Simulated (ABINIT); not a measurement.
Crystal: CSO.

```
S O C
1.0
     2.60072   -3.62786    0.00000
     2.60072    3.62786    0.00000
    -0.93099    0.00000    4.14162
S O C
1 1 1
Direct
  0.31168 0.31168 0.99850
  0.78374 0.78374 0.43643
  0.58039 0.58039 0.24835
```

The cell comes from a database or a generator and needn't be the stable form of this composition.

Base run:

- Program: ABINIT 10.8.3 (patched build)
- Functional: PBEsol
- Potentials or basis: PseudoDojo NC SR PBEsol v0.4.1 standard
- Cutoff: 1143 eV
- k mesh: 7 × 7 × 7
- Occupations: fermi-dirac, width 0.05 eV
- Spin: no spin polarisation

Its results: band gap on the k mesh 4.90 eV, indirect (least direct gap 4.98 eV); pressure -0.7 GPa; largest force 1.077 eV/Å.

The run is repeated on the same cell with these changes: functional from PBEsol to LDA; potentials or basis from PseudoDojo NC SR PBEsol v0.4.1 standard to JTH PAW LDA v2.0; cutoff from 1143 eV to 626 eV. What comes out?

Band gap on the k mesh 4.76 eV, indirect (least direct gap 4.84 eV); pressure -2.3 GPa; largest force 1.331 eV/Å.

Caveats: forces of over 1 eV/Å show positions far from the minimum, so gaps and moduli don't describe the material at rest; the atomic spheres overlap (some runs).

Not every run made on this cell is shown here.

Wall-clock times with 3 atoms in the input: LDA band structure, 47 s; PBEsol band structure, 2.6 min. They ran on 4 MPI ranks of Intel Xeon Platinum 8488C (Sapphire Rapids). Launch command: `mpirun --bind-to none -np 4 abinit run.abi > log 2>&1`. Each time covers all that its run computed. The hosts were shared, so the times are rough.
